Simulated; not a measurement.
input.yaml

```yaml
crystal:
  lattice:
    - [3.26897674, 0.0, 0.0]
    - [-1.63448837, 2.8310169012, 0.0]
    - [0.0, 0.0, 3.86319381]
  atoms:
    - { symbol: "Y", position: [0.0, 0.0, 0.0] }
    - { symbol: B, position: [0.3333333333, 0.6666666667, 0.5] }
    - { symbol: B, position: [0.6666666667, 0.3333333333, 0.5] }
basis:
  ecutwfc: 420
kpoints:
  mp_grid: { grid: [15, 15, 12] }
hamiltonian:
  xc: pbe
scf:
  occupations: { method: gaussian, width: 0.1 }
output:
  forces: true
  stress: true
  eigenvalues: true
```

It can be run as
```bash
dft run input.yaml --threads 1 --pin off --backend cpu --events-out ev --progress --plain --runs-dir out  # memory cap (--max-ram) not shown
```

These are results of an electronic-structure code, DFT PBE, scalar-relativistic, plane waves, PAW, not measurements.

Part of what the program printed, abridged (iterations and final results):

```
SCF iter   1: F=—  HF=-4162.229816 eV  |F-HF|=—  |Δ(HF+E_count)|=         —  Δρ=2.26e-3  dr2=3.15e-3  ethr=1.77e-3  ⟨swp⟩=4.9  Hψ=12540  notcnv=0
SCF iter   2: F=—  HF=-4162.229798 eV  |F-HF|=—  |Δ(HF+E_count)|=   1.83e-5  Δρ=1.54e-3  dr2=1.60e-3  ethr=1.85e-5  ⟨swp⟩=1.8  Hψ=4573  notcnv=0
SCF iter   3: F=—  HF=-4162.229533 eV  |F-HF|=—  |Δ(HF+E_count)|=   2.65e-4  Δρ=4.59e-4  dr2=1.33e-4  ethr=9.39e-6  ⟨swp⟩=2.4  Hψ=2993  notcnv=0
SCF iter   4: F=—  HF=-4162.229488 eV  |F-HF|=—  |Δ(HF+E_count)|=   4.48e-5  Δρ=2.10e-4  dr2=1.38e-5  ethr=7.85e-7  ⟨swp⟩=2.8  Hψ=3736  notcnv=0
SCF iter   5: F=—  HF=-4162.229488 eV  |F-HF|=—  |Δ(HF+E_count)|=   5.51e-7  Δρ=6.98e-5  dr2=1.77e-6  ethr=8.10e-8  ⟨swp⟩=2.0  Hψ=4010  notcnv=0
SCF iter   6: F=—  HF=-4162.229487 eV  |F-HF|=—  |Δ(HF+E_count)|=   6.05e-7  Δρ=2.08e-5  dr2=1.31e-7  ethr=1.04e-8  ⟨swp⟩=2.6  Hψ=3913  notcnv=0
SCF iter   7: F=-4162.229487 eV  HF=-4162.229487 eV  |F-HF|=5.67e-9  |Δ(HF+E_count)|=   5.09e-8  Δρ=5.45e-6  dr2=8.18e-9  ethr=5.88e-10  ⟨swp⟩=4.9  Hψ=7965  notcnv=0
SCF 1 converged in 7 iterations: F = -4162.229487 eV  dr2 = 8.18e-9
SCF converged after 7 iterations
Free energy (F): -4162.229487 eV
Harris-Foulkes:  -4162.229487 eV  (|F-HF|=5.67e-9)
Internal energy: -4162.224514 eV  (E = F + TS)
E sigma→0 (E₀):  -4162.227001 eV
Entropy (-TS):   -0.004973 eV (-1.658 meV/atom)
Fermi energy:    12.173729 eV
--- Per-component energies (eV) ---
  E_band       = -36.429218
  E_kinetic    = 404.784310
  E_local      = -483.603518  (includes V_loc(G=0)·N_el)
  E_nonlocal   = 72.226697
  E_hartree    = 153.495392
  E_xc         = -239.594920
  E_vxc        = -278.146683  (∫ρ·V_xc dr)
  E_paw        = -2982.578993  (= ΣΔE_a)
  E_vpaw       = -58.678834  (= ΣTr[D̂ρ^β])
  E_aug_tail   = -0.000002  (compensation charges beyond the density's cutoff)
  E_ewald      = -1086.953481
  E_smearing   = -0.004973  (= −TS)
--- Forces (eV/Å), atoms counted from 1 ---
  atom   1  Y      0.00000000     0.00000000     0.00000000
  atom   2  B      0.00000000     0.00000000     0.00000000
  atom   3  B      0.00000000     0.00000000     0.00000000
--- Stress (GPa, compression-positive) ---
        3.227154       0.000000       0.000000
        0.000000       3.227154       0.000000
        0.000000       0.000000       1.055997
  P = ⅓ Tr σ = 2.5034 GPa (25.034 kbar)
--- Band table (eV; the first three rows and the last of 189) ---
  k-point 0: bands = ["-28.8783", "-9.0243", "-8.4654", "-8.4654", "1.4634", "10.9198", "11.5257", "11.5701", "11.5701", "17.5672", "17.5672", "17.7164", "18.0711"]
  k-point 1: bands = ["-28.8775", "-9.0480", "-8.4642", "-8.4642", "1.5532", "10.3122", "11.6178", "11.6178", "12.1168", "17.3061", "17.3061", "17.4038", "17.4038"]
  k-point 2: bands = ["-28.8751", "-9.1117", "-8.4609", "-8.4609", "1.8089", "9.4777", "11.7574", "11.7574", "12.9145", "16.5132", "16.5132", "16.9718", "16.9718"]
  k-point 188: bands = ["-28.7025", "-9.2220", "-9.2220", "-8.9877", "5.2892", "5.2892", "8.8914", "11.4185", "11.4185", "18.1704", "19.6081", "19.6081", "19.9786"]
```

The calculation finished and met its thresholds.

Time and hardware: the PBE single point behind this (3 atoms in its input) took 3.2 s of wall time on one thread (processor not recorded). The program was a development build.
